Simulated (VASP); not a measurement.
# Cu2O (Cuprite): relaxation of cell and atoms with PBE+D4

Cu2O (Cuprite):

```xyz
6
Lattice="4.2600 0.0000 0.0000 0.0000 4.2600 0.0000 0.0000 0.0000 4.2600" Properties=species:S:1:pos:R:3 pbc="T T T"
Cu    3.1950    1.0650    3.1950
Cu    3.1950    3.1950    1.0650
Cu    1.0650    3.1950    3.1950
Cu    1.0650    1.0650    1.0650
O     2.1300    2.1300    2.1300
O     0.0000    0.0000    0.0000
```

| Property | Result |
| --- | --- |
| Program | VASP 6.6.1 |
| Task | relaxation of cell and atoms |
| Functional | PBE |
| Dispersion | D4 |
| Potentials or basis | VASP PAW PBE potentials, release 64 (Cu, O) |
| Cutoff | 600 eV |
| k mesh | 6 × 6 × 6 |
| Occupations | tetrahedron |
| Spin | no spin polarisation |
| Optimiser | vasp |
| Further INCAR settings | ALGO = Fast; EDIFF = 1.00e-06; IBRION = 2; EDIFFG = -5.00e-03; NSW = 60; ISIF = 3 |

```json
{"Relaxed volume": "12.90 Å³/atom", "Relaxed cell": "a = 4.262 Å, b = 4.262 Å, c = 4.262 Å, α = 90.00°, β = 90.00°, γ = 90.00°", "Space group after relaxing (to 0.05 Å)": "Pn-3m (No. 224)", "Energy gained by relaxing": "0.0 meV/atom", "Ionic steps": "5", "Pressure after relaxing": "0.1 GPa", "Band gap on the k mesh": "0.54 eV, direct", "Dispersion energy per atom": "-0.333 eV"}
```

Final structure:
```yaml
crystal:
  lattice:
    - [4.26211, 0.00000, 0.00000]
    - [0.00000, 4.26211, 0.00000]
    - [0.00000, 0.00000, 4.26211]
  atoms:
    - { symbol: Cu, position: [0.75000, 0.25000, 0.75000] }
    - { symbol: Cu, position: [0.75000, 0.75000, 0.25000] }
    - { symbol: Cu, position: [0.25000, 0.75000, 0.75000] }
    - { symbol: Cu, position: [0.25000, 0.25000, 0.25000] }
    - { symbol: O, position: [0.50000, 0.50000, 0.50000] }
    - { symbol: O, position: [0.00000, 0.00000, 0.00000] }
```

Levels at points of the mesh, in eV from the valence-band top:
| k point | band 24 | band 25 | band 26 | band 27 | band 28 | band 29 | band 30 | band 31 | band 32 | band 33 |
| --- | --- | --- | --- | --- | --- | --- | --- | --- | --- | --- |
| (0.00, 0.00, 0.00) | -1.57 | -1.57 | 0.00 | 0.00 | 0.00 | 0.54 | 1.26 | 1.26 | 7.94 | 7.94 |
| (0.50, 0.00, 0.00) | -1.68 | -1.19 | -1.19 | -0.39 | -0.39 | 2.26 | 2.26 | 4.24 | 4.24 | 7.42 |
| (0.50, 0.50, 0.00) | -1.47 | -1.21 | -1.21 | -0.65 | -0.65 | 1.92 | 1.92 | 3.86 | 3.86 | 6.82 |
| (0.50, 0.50, 0.50) | -1.62 | -0.99 | -0.57 | -0.57 | -0.57 | 2.47 | 2.47 | 2.47 | 4.89 | 4.89 |

It took 2.4 min on 1 thread of Intel(R) Xeon(R) Platinum 8488C (Sapphire Rapids) (shared host), peak memory 0.23 GiB.

A k mesh can miss the band edges.
